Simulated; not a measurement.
Crystal: Si.

```
Si
1.0
     2.62054    0.00000    0.00000
    -1.31027    2.26946    0.00000
     0.00000    0.00000    2.46635
Si
1
Direct
  0.00000 0.00000 0.00000
```

This isn't the form of Si at room conditions, which is diamond.

| Item | Value |
| --- | --- |
| Program | unnamed code |
| Task | relaxation of cell and atoms |
| Functional | PBEsol |
| Dispersion | D4 |
| Potentials or basis | built-in PAW |
| Cutoff | 420 eV (not typed: the program's choice for these potentials) |
| k mesh | 12 × 12 × 11 |
| Occupations | fermi-dirac, width 0.05 eV |
| Spin | no spin polarisation |

At the start: volume 14.67 Å³/atom.

**Question.** Where does the relaxation end?

**Answer.** It ends after 5 steps and the volume is 14.40 Å³/atom (-1.8 %); space group P6/mmm (No. 191, to 0.05 Å).

The path:
```csv
step,energy change (eV),largest force (eV/Å),volume (Å³)
1,0.0000,0.0000,14.67
2,-0.0034,0.0000,14.46
3,-0.0036,0.0000,14.40
4,-0.0036,0.0000,14.40
5,-0.0036,0.0000,14.40
```

Final structure:
```
CELL_PARAMETERS angstrom
2.59340 0.00000 0.00000
-1.29670 2.24595 0.00000
0.00000 0.00000 2.47265
ATOMIC_POSITIONS crystal
Si 0.00000 0.00000 0.00000
```

Caveat: the plane-wave basis is chosen anew once the cell has moved, so the energies of steps on either side of that aren't comparable; pairwise dispersion overbinds metals, which lowers pressure and volume; the PAW data sets come from PBE, with cores solved anew for the run's functional, which leaves a small shift of forces and pressure.

A run of the PBEsol+D4 cell relaxation behind this took 2.9 s of wall time on 2 threads of Arm Neoverse V2, with a peak memory of 0.27 GiB. The command was `dft run input.yaml --threads 2 --pin off --max-ram 5632MiB --backend cpu --events-out ev --progress --plain --runs-dir out`. The host was shared, and the program was a development build.
